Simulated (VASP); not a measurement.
LiTaO3, 10 atoms in the cell. The structure is trigonal, space group R3c (No. 161). The conventional cell has a = 5.191 Å, b = 5.191 Å, c = 13.917 Å, α = 90.00°, β = 90.00°, γ = 120.00°. Around Li (site symmetry 3) lie 6 O at 2.06 to 2.32 Å. Ta (site symmetry 3) is surrounded by 6 O at 1.93 to 2.08 Å. O (site symmetry 1) is surrounded by 2 Ta at 1.93 to 2.08 Å and 1 Li at 2.06 Å. 

```yaml
Program: VASP 6.6.1
Task: relaxation of cell and atoms
Functional: PBE
Potentials_or_basis: VASP PAW PBE potentials, release 64 (Li_sv, Ta_pv, O)
Cutoff: 600 eV
k_mesh: 6 × 6 × 6
Occupations: gaussian, width 0.03 eV
Spin: no spin polarisation
Further_INCAR_settings: ALGO = Normal; EDIFF = 1e-07; IBRION = 2; EDIFFG = -0.005; NSW = 90; ISIF = 3
```

Potentials or basis: VASP PAW PBE potentials, release 64 (Li_sv, Ta_pv, O).

The run is started by

```sh
$ cat potpaw_PBE.64/Li_sv/POTCAR potpaw_PBE.64/Ta_pv/POTCAR potpaw_PBE.64/O/POTCAR > POTCAR
$ mpirun -np 4 vasp_std > vasp.out
```

Hardware: 4 MPI ranks on AMD EPYC 7R43 64-Core Processor (Zen 3), on a shared host.

Task: Estimate the wall time of this run.

Result: It took 4 min on 4 MPI ranks on AMD EPYC 7R43 64-Core Processor (Zen 3) (shared host), peak memory 0.38 GiB a rank. Counts: scf iterations 35, k points 32, ion steps 4.
